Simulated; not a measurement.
# TaC (Fm-3m): notebook

Aim: see how the results for TaC move with the level of theory and the settings. Levels: PBE, PBE+D4, RPBE+D3(BJ), revPBE+D3(BJ). Tasks: single point, relaxation of cell and atoms.

Everything below comes from runs of the program. Logs are shortened: lines on timing, memory, paths and dates and some standing lists are left out, and cuts for length are marked.

**1. The structure**

Symmetry: Fm-3m, No. 225, cubic system. Conventional cell: a = 4.446 Å, b = 4.446 Å, c = 4.446 Å, α = 90.00°, β = 90.00°, γ = 90.00°. Ta (site symmetry m-3m) has 6 C at 2.22 Å as nearest neighbours. Around C (site symmetry m-3m) lie 6 Ta at 2.22 Å.

**2. Single point, PBE**

input.yaml reads:

```yaml
crystal:
  lattice:
    - [0.0, 2.223, 2.223]
    - [2.223, 0.0, 2.223]
    - [2.223, 2.223, 0.0]
  atoms:
    - { symbol: Ta, position: [0.0, 0.0, 0.0] }
    - { symbol: C, position: [0.5, 0.5, 0.5] }
kpoints:
  mp_grid: { grid: [10, 10, 10] }
scf:
  occupations: { method: gaussian, width: 0.029 }
hamiltonian:
  xc: pbe
  pseudopotentials: { kind: all_electron, lapw: { basis_error: 0.001 } }
output:
  forces: true
  stress: true
  eigenvalues: true
```

Potentials or basis: all-electron LAPW, scalar-relativistic.

Command:

```
> dft run input.yaml --threads 1 --pin off --max-ram 3072MiB --backend cpu --events-out ev --progress --plain --runs-dir out
```

Log:

```text
Warning: RAYON_NUM_THREADS=1 ignored (pool sized by the plan → 1); use --threads N
LAPW: plane waves up to 9.308 Å⁻¹, error target 1.0e-3 eV per atom; small_component_spin mean_spin; C in spheres of 0.912 Å, 6 of its electrons in bands, Dirac shells []; Ta in spheres of 1.311 Å, 43 of its electrons in bands, Dirac shells [] (how accurate: hamiltonian.pseudopotentials.lapw.basis_error, Limitations)
Engine: dft, x86_64-unknown-linux-gnu
Pseudopotentials: kind: all_electron
Pseudopotential: Ta, LAPW, valence charge 43, lapw/all_electron/scalar/gaussian/Ta, Koelling and Harmon's equation, gaussian nucleus
Pseudopotential: C, LAPW, valence charge 6, lapw/all_electron/scalar/gaussian/C, Koelling and Harmon's equation, gaussian nucleus
Functional definition: PBE
  parameter kappa = 0.804
  parameter beta = 0.06672455060314922
  exchange = pbe_x(kappa = kappa, mu = beta*pi^2/3)
  correlation = pbe_c(beta = beta)
Crystal: 2 atoms, lattice volume = 21.971 Å³
Basis set: ecut = 330.09130844712456 eV, 307 PW (Γ), exchange–correlation at level 2
Bands: 30, of which v1, the nominal top of the filled ones, is band 25 counted from 1 (24 counted from 0)
Symmetry: 48 space group operations
Space group: Fm-3m (ITA 225), of the structure as read, at distance tolerance 2.8e-5 Å
k-points: 47 of 1000
Non-local potential: Ta, projectors of the file, none
Non-local potential: C, projectors of the file, none
Initial density: superposition of atomic densities (chi_scale 0.1, normalization cell, long waves kept (reshape's long-wave potential 0.00 eV rms))
Initial wavefunctions: plane waves of lowest kinetic energy (no species holds an atomic orbital)
Functional: x = pbe(κ = 0.804, μ = 0.2195149727645171), c = pbe(β = 0.06672455060314922)
iter 1 solved again at ethr=1.12e-2 eV; its pass at ethr=1.00e-1 eV (dr2=5.51e0 eV) is discarded
SCF iter   1: F=—  HF=-425609.213429 eV  |F-HF|=—  |Δ(HF+E_count)|=         —  Δρ=1.39e-1  dr2=5.51e0  ethr=1.12e-2  ⟨swp⟩=2.0  Hψ=8511  notcnv=0
preconditioner: auto → none  [insulator: Δε(μ)=0.082 eV  Ē_g=23.365 eV  σ=0.029 eV  W_gap=0.87  n_scr=14 (ndim 8)  ℏωp=42.7 eV  f_vac=0.000  D(μ)=0.37/eV (n_scr^D=0)  ε∞_Penn≈4.3]
SCF iter   2: F=—  HF=-425608.008684 eV  |F-HF|=—  |Δ(HF+E_count)|=    1.20e0  Δρ=8.04e-2  dr2=1.65e0  ethr=1.12e-2  ⟨swp⟩=3.0  Hψ=4324  notcnv=0
iter 3 solved again at ethr=5.29e-5 eV; its pass at ethr=3.37e-3 eV (dr2=2.59e-2 eV) is discarded
SCF iter   3: F=—  HF=-425607.161824 eV  |F-HF|=—  |Δ(HF+E_count)|=   8.47e-1  Δρ=1.27e-2  dr2=2.59e-2  ethr=5.29e-5  ⟨swp⟩=2.0  Hψ=7415  notcnv=0
SCF iter   4: F=—  HF=-425607.158239 eV  |F-HF|=—  |Δ(HF+E_count)|=         —  Δρ=3.70e-3  dr2=1.66e-3  ethr=5.29e-5  ⟨swp⟩=2.0  Hψ=4178  notcnv=0
the basis was enlarged: its passes take 260.5 KiB over the memory plan, 1 of 1 planned eigensolver slots
SCF iter   5: F=—  HF=-425607.157335 eV  |F-HF|=—  |Δ(HF+E_count)|=   9.04e-4  Δρ=1.09e-3  dr2=2.55e-4  ethr=3.39e-6  ⟨swp⟩=2.0  Hψ=4107  notcnv=0
SCF iter   6: F=—  HF=-425607.157015 eV  |F-HF|=—  |Δ(HF+E_count)|=   3.21e-4  Δρ=6.36e-5  dr2=3.36e-7  ethr=5.21e-7  ⟨swp⟩=2.0  Hψ=4107  notcnv=0
SCF iter   7: F=—  HF=-425607.157011 eV  |F-HF|=—  |Δ(HF+E_count)|=   3.18e-6  Δρ=2.57e-5  dr2=8.74e-8  ethr=6.85e-10  ⟨swp⟩=3.0  Hψ=4322  notcnv=0
SCF iter   8: F=-425607.157011 eV  HF=-425607.157011 eV  |F-HF|=5.82e-11  |Δ(HF+E_count)|=   6.09e-8  Δρ=1.97e-6  dr2=4.29e-10  ethr=1.78e-10  ⟨swp⟩=2.9  Hψ=4230  notcnv=0
SCF 1 converged in 8 iterations: F = -425607.157011 eV  dr2 = 4.29e-10
SCF converged after 8 iterations
Free energy (F): -425607.157011 eV
Harris-Foulkes:  -425607.157011 eV  (|F-HF|=5.82e-11)
Internal energy: -425607.156763 eV  (E = F + TS)
E sigma→0 (E₀):  -425607.156887 eV
Entropy (-TS):   -0.000249 eV (-0.124 meV/atom)
Fermi energy:    25.220288 eV
--- Per-component energies (eV) ---
  E_band       = -4536.183773
  E_kinetic    = 474971.553101
  E_xc         = -8772.064603
  E_electrostatic = -891806.645260  (all electrons and nuclei)
  E_smearing   = -0.000249  (= −TS)
  E_closure    = 0.000000  (closes the sum)
  E_atoms      = -425587.002380  (free atoms, spherical and without spin; not in F)
  Σ components = -425607.157011   (vs F -425607.157011, Δ=0.00e0)
  Basis errors (estimates in eV, not in F): energy 3.5e-4 per atom: plane waves 3.2e-4 (1.8e-4 summed), levels above the bands 0.0e0, relativity 4.4e-8, radial functions 2.9e-5, core shells 2.1e-7; eigenvalues (radial functions only) 3.8e-6; not estimated: angular momenta, meshes, grids; target (lapw.basis_error) 1.0e-3; muffin-tin radii C 0.912 Å, Ta 1.311 Å
--- Forces (eV/Å), atoms counted from 1 ---
  atom   1  Ta     0.00000000     0.00000000     0.00000000
  atom   2  C      0.00000000    -0.00000000    -0.00000000
  max |Σ_I F_I| component: 2.42e-30 eV/Å
--- Stress (GPa, compression-positive) ---
        6.520791       0.000000       0.000000
        0.000000       6.520791       0.000000
        0.000000       0.000000       6.520791
  P = ⅓ Tr σ = 6.5208 GPa (65.208 kbar)
--- Band table (eV; the first three rows and the last of 47) ---
  k-point 0: bands = ["-370.7523", "-370.7523", "-370.7523", "-240.5723", "-192.3084", "-192.3084", "-192.3084", "-192.3045", "-192.3045", "-43.4400", "-9.7096", "-9.7096", "-9.7096", "4.7781", "4.7793", "4.7793", "4.7793", "4.8276", "4.8276", "4.8276", "10.4510", "23.9573", "23.9573", "23.9573", "24.8025", "24.8025", "24.8025", "25.9679", "25.9679", "31.9072"]
  k-point 1: bands = ["-370.7523", "-370.7523", "-370.7523", "-240.5723", "-192.3084", "-192.3084", "-192.3084", "-192.3045", "-192.3045", "-43.4355", "-9.7838", "-9.7171", "-9.7171", "4.7778", "4.7809", "4.7824", "4.7824", "4.8242", "4.8242", "4.8277", "10.7330", "22.7491", "23.1929", "23.1929", "24.5055", "24.5055", "25.4411", "27.5895", "27.5895", "32.4335"]
  k-point 2: bands = ["-370.7523", "-370.7523", "-370.7523", "-240.5723", "-192.3084", "-192.3084", "-192.3084", "-192.3045", "-192.3045", "-43.4235", "-9.9735", "-9.7364", "-9.7364", "4.7740", "4.7879", "4.7901", "4.7901", "4.8157", "4.8157", "4.8281", "11.5245", "20.9563", "21.7712", "21.7712", "25.2138", "25.2138", "26.0154", "29.9090", "29.9090", "33.5192"]
  k-point 46: bands = ["-370.7523", "-370.7523", "-370.7523", "-240.5723", "-192.3084", "-192.3084", "-192.3084", "-192.3045", "-192.3045", "-43.3761", "-10.2266", "-10.1045", "-9.9753", "4.7935", "4.7957", "4.7970", "4.8024", "4.8063", "4.8065", "4.8125", "13.3473", "20.2591", "20.2870", "20.3476", "25.9722", "27.8178", "29.4585", "30.1743", "31.8518", "37.1467"]
```

Wall time 7.2 s (1 thread of Intel Xeon Platinum 8488C (Sapphire Rapids), shared host); peak memory 0.38 GiB.

Results:

```
Free energy            : -425607.1570 eV
Pressure               : 6.5 GPa
Band gap on the k mesh : none (metal or under the smearing width)
```

**3. Single point, PBE+D4**

input.yaml: that of step 2 with these lines changed.

```diff
@@ -11,5 +11,6 @@
 scf:
-  occupations: { method: gaussian, width: 0.029 }
+  occupations: { method: fermi_dirac, width: 0.1 }
 hamiltonian:
   xc: pbe
+  dispersion: d4
   pseudopotentials: { kind: all_electron, lapw: { basis_error: 0.001 } }
```

Potentials or basis: all-electron LAPW, scalar-relativistic.

Command:

```
> dft run input.yaml --threads 1 --pin off --max-ram 3072MiB --backend cpu --events-out ev --progress --plain --runs-dir out
```

Wall time 8.4 s (1 thread of Intel Xeon Platinum 8488C (Sapphire Rapids), shared host); peak memory 0.38 GiB.

Results (log left out):

- Free energy: -425607.7614 eV
- Pressure: 2.3 GPa
- Band gap on the k mesh: none (metal or under the smearing width)

Levels at points of the mesh, in eV from the Fermi level:
```csv
k point,band 23,band 24,band 25,band 26,band 27,band 28
"(0.00, 0.00, 0.00)",-1.32,-1.32,-0.47,-0.47,-0.47,0.69
"(0.00, 0.00, -0.50)",-5.50,-5.50,2.78,2.78,3.76,5.37
"(0.00, -0.50, -0.50)",-4.56,-1.75,-1.75,2.67,4.17,4.17
```

Caveat: pairwise dispersion overbinds metals, which lowers pressure and volume. The run has no spin-orbit coupling, so splittings on Ta are missing.

**4. Relaxation of cell and atoms, RPBE+D3(BJ)**

input.yaml: that of step 3 with these lines changed.

```diff
@@ -11,6 +11,6 @@
 scf:
-  occupations: { method: fermi_dirac, width: 0.1 }
+  occupations: { method: fermi_dirac, width: 0.05 }
 hamiltonian:
-  xc: pbe
-  dispersion: d4
+  xc: rpbe
+  dispersion: d3bj
   pseudopotentials: { kind: all_electron, lapw: { basis_error: 0.001 } }
@@ -19,2 +19,5 @@
   stress: true
-  eigenvalues: true
+relax:
+  f_tol: 0.005
+  max_steps: 60
+  cell: {}
```

Command:

```
> dft run input.yaml --threads 1 --pin off --max-ram 3072MiB --backend cpu --events-out ev --progress --plain --runs-dir out
```

Wall time 28 s (1 thread of Intel Xeon Platinum 8488C (Sapphire Rapids), shared host); peak memory 0.39 GiB.

It converged, with:

* Free energy: -425626.8322 eV
* Relaxed volume: 10.02 Å³/atom
* Relaxed cell: a = 3.049 Å, b = 3.049 Å, c = 3.049 Å, α = 60.00°, β = 60.00°, γ = 60.00°
* Space group after relaxing (to 0.05 Å): Fm-3m (No. 225)
* Energy gained by relaxing: 105.4 meV/atom
* Ionic steps: 6
* Pressure after relaxing: 0.0 GPa

Step by step:
```csv
step,energy change (eV),largest force (eV/Å),volume (Å³)
1,0.0000,0.0000,21.97
2,-0.1062,0.0000,18.85
3,-0.2088,0.0000,20.22
4,-0.2107,0.0000,20.06
5,-0.2108,0.0000,20.04
6,-0.2108,0.0000,20.04
```

Final structure:
```xyz
2
Lattice="0.0000 2.1560 2.1560 2.1560 0.0000 2.1560 2.1560 2.1560 0.0000" Properties=species:S:1:pos:R:3 pbc="T T T"
Ta    0.0000    0.0000    0.0000
C     2.1560    2.1560    2.1560
```

Spin-orbit coupling is left out, which matters for the levels of Ta.

**5. Relaxation of cell and atoms, revPBE+D3(BJ)**

input.yaml: that of step 4 with these lines changed.

```diff
@@ -13,3 +13,3 @@
 hamiltonian:
-  xc: rpbe
+  xc: revpbe
   dispersion: d3bj
```

Command:

```
> dft run input.yaml --threads 1 --pin off --max-ram 3072MiB --backend cpu --events-out ev --progress --plain --runs-dir out
```

Wall time 19 s (1 thread of Intel Xeon Platinum 8488C (Sapphire Rapids), shared host); peak memory 0.39 GiB.

Results (log left out):

| Property | Result |
| --- | --- |
| Free energy | -425618.6971 eV |
| Relaxed volume | 10.87 Å³/atom |
| Relaxed cell | a = 3.133 Å, b = 3.133 Å, c = 3.133 Å, α = 60.00°, β = 60.00°, γ = 60.00° |
| Space group after relaxing (to 0.05 Å) | Fm-3m (No. 225) |
| Energy gained by relaxing | 1.3 meV/atom |
| Ionic steps | 4 |
| Pressure after relaxing | 0.0 GPa |

Step by step:
```
step  energy change (eV)  largest force (eV/Å)  volume (Å³)
   1              0.0000                0.0000        21.97
   2             -0.0018                0.0000        21.61
   3             -0.0026                0.0000        21.74
   4             -0.0026                0.0000        21.74
```

Final structure:
```xyz
2
Lattice="0.0000 2.2152 2.2152 2.2152 0.0000 2.2152 2.2152 2.2152 0.0000" Properties=species:S:1:pos:R:3 pbc="T T T"
Ta    0.0000    0.0000    0.0000
C     2.2152    2.2152    2.2152
```

Spin-orbit coupling is left out, which matters for the levels of Ta.

**6. The runs side by side**

| task | level | cell | cutoff (eV) | smearing | gap on the mesh (eV) | pressure (GPa) | relaxed volume (Å³/atom) |
| --- | --- | --- | --- | --- | --- | --- | --- |
| single point | PBE | as given | 330 | gaussian 0.029 eV | none | 6.5 | - |
| single point | PBE+D4 | as given | 330 | fermi-dirac 0.1 eV | none | 2.3 | - |
| relaxation of cell and atoms | RPBE+D3(BJ) | relaxed | - | fermi-dirac 0.05 eV | - | 0.0 | 10.02 |
| relaxation of cell and atoms | revPBE+D3(BJ) | relaxed | - | fermi-dirac 0.05 eV | - | 0.0 | 10.87 |

Alike in all rows: potentials or basis all-electron LAPW, scalar-relativistic; no spin polarisation; k mesh 10 × 10 × 10; basis error allowed 0.001 eV/atom.

Caveats: pairwise dispersion overbinds metals, which lowers pressure and volume (some runs).

Compare energies only between runs with the same functional and basis.
